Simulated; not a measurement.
Crystal: SiO2 (Cristobalite).

```
Si O
1.0
     4.98200    0.00000    0.00000
     0.00000    4.98200    0.00000
     0.00000    0.00000    6.96300
Si O
4 8
Direct
  0.79897 0.20103 0.75000
  0.70103 0.70103 0.50000
  0.20103 0.79897 0.25000
  0.29897 0.29897 0.00000
  0.10347 0.23989 0.82187
  0.26011 0.60347 0.07187
  0.89653 0.76011 0.32187
  0.73989 0.39653 0.57187
  0.60347 0.26011 0.92813
  0.76011 0.89653 0.67813
  0.39653 0.73989 0.42813
  0.23989 0.10347 0.17813
```

Base run:

| Quantity | Value |
| --- | --- |
| Program | unnamed code |
| Functional | PBE |
| Potentials or basis | built-in PAW |
| Cutoff | 420 eV (not typed: the program's choice for these potentials) |
| k mesh | 6 × 6 × 4 |
| Occupations | gaussian, width 0.013 eV |
| Spin | no spin polarisation |

Its results: band gap on the k mesh 5.76 eV, direct; pressure 6.3 GPa; largest force 0.409 eV/Å.

**Question.** The run is repeated on the same cell with these changes: functional from PBE to r2SCAN; cutoff from 420 eV (not typed: the program's choice for these potentials) to 500 eV (not typed: the program's choice for these potentials); occupations from gaussian, width 0.013 eV to fermi-dirac, width 0.05 eV. What comes out?

**Answer.** Band gap on the k mesh 6.37 eV, direct; pressure 1.7 GPa; largest force 0.183 eV/Å.

Caveats: the cell was measured hot, at 340 K; the PAW data sets come from PBE, with cores solved anew for the run's functional, which leaves a small shift of forces and pressure (some runs).

Wall times with 12 atoms in the input: PBE single point, 2.1 s; r2SCAN band structure, 18 s. They ran on 4 threads of AMD EPYC 9R45 (Zen 5). Launch command: `dft run input.yaml --threads 4 --pin off --max-ram 11264MiB --backend cpu --events-out ev --progress --plain --runs-dir out`. This isn't a like-for-like benchmark. The hosts were shared with other jobs. The program was a development build.
